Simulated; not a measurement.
Quadrupolar parameters in K3NaS2O8

The cell is a COD entry, its atoms then relaxed with PBE in this cell.

```cif
data_K3NaS2O8
_symmetry_space_group_name_H-M 'P-3m1'
_symmetry_Int_Tables_number 164
_cell_length_a 5.6801
_cell_length_b 5.6801
_cell_length_c 7.3090
_cell_angle_alpha 90.000
_cell_angle_beta 90.000
_cell_angle_gamma 120.000
loop_
_atom_site_label
_atom_site_type_symbol
_atom_site_symmetry_multiplicity
_atom_site_Wyckoff_symbol
_atom_site_fract_x
_atom_site_fract_y
_atom_site_fract_z
K1 K 1 a 0.0000 0.0000 0.0000
K2 K 2 d 0.6667 0.3333 0.6745
Na Na 1 b 0.0000 0.0000 0.5000
S S 2 d 0.6667 0.3333 0.2305
O7 O 2 d 0.6667 0.3333 0.0289
O9 O 6 i 0.8098 0.1902 0.3030
```

One atom of each set is listed.

Method: Kohn–Sham DFT, PBE, plane waves and PAW, scalar-relativistic, 420 eV cutoff, Γ-centred 5×5×4 k-points, Fermi–Dirac smearing 0.02 eV.

V_zz is the principal component of the electric field gradient with the largest magnitude, η = (V_xx − V_yy)/V_zz and C_Q = eQV_zz/h.

³⁹K: I = 3/2, Q = 60.30 mb; Na-23: I = 3/2, Q = 104.0 mb; ³³S: I = 3/2, Q = -69.40 mb; ¹⁷O: I = 5/2, Q = -25.58 mb. Q values from Pyykkö, Mol. Phys. 116, 1328 (2018).

```json
{"site": "K1", "atoms": "1", "first shell": "12 O at 2.90–3.29 Å", "V_zz (10²¹ V/m²)": "-1.13", "η": "0.00", "C_Q (MHz)": "-1.65"}
{"site": "K2", "atoms": "2", "first shell": "10 O at 2.59–3.06 Å", "V_zz (10²¹ V/m²)": "0.25", "η": "0.00", "C_Q (MHz)": "0.358"}
{"site": "Na", "atoms": "1", "first shell": "6 O at 2.36 Å", "V_zz (10²¹ V/m²)": "-0.054", "η": "0.00", "C_Q (MHz)": "-0.136"}
{"site": "S", "atoms": "2", "first shell": "4 O at 1.47–1.50 Å", "V_zz (10²¹ V/m²)": "-1.41", "η": "0.00", "C_Q (MHz)": "2.36"}
{"site": "O7", "atoms": "2", "first shell": "1 S at 1.47 Å; also 4 K at 2.59–3.29 Å", "V_zz (10²¹ V/m²)": "13.18", "η": "0.00", "C_Q (MHz)": "-8.15"}
{"site": "O9", "atoms": "6", "first shell": "1 S at 1.50 Å; also 1 Na at 2.36 Å, 4 K at 2.85–3.06 Å", "V_zz (10²¹ V/m²)": "13.49", "η": "0.01", "C_Q (MHz)": "-8.35"}
```

An axis of threefold or higher order runs through K1, K2, Na, S and O7, so V_zz lies along it and η is zero. At O9 V_zz points along its bond to S (within 1°).

The run behind this (14 atoms in its input) took 61 s of wall time on one thread of Intel Xeon Platinum 8259CL (Skylake/Cascade Lake). Command: `dft run input.yaml --threads 1 --pin off --max-ram 2560MiB --backend cpu --events-out ev --progress --plain --runs-dir out`. The host was shared, and the program was a development build.
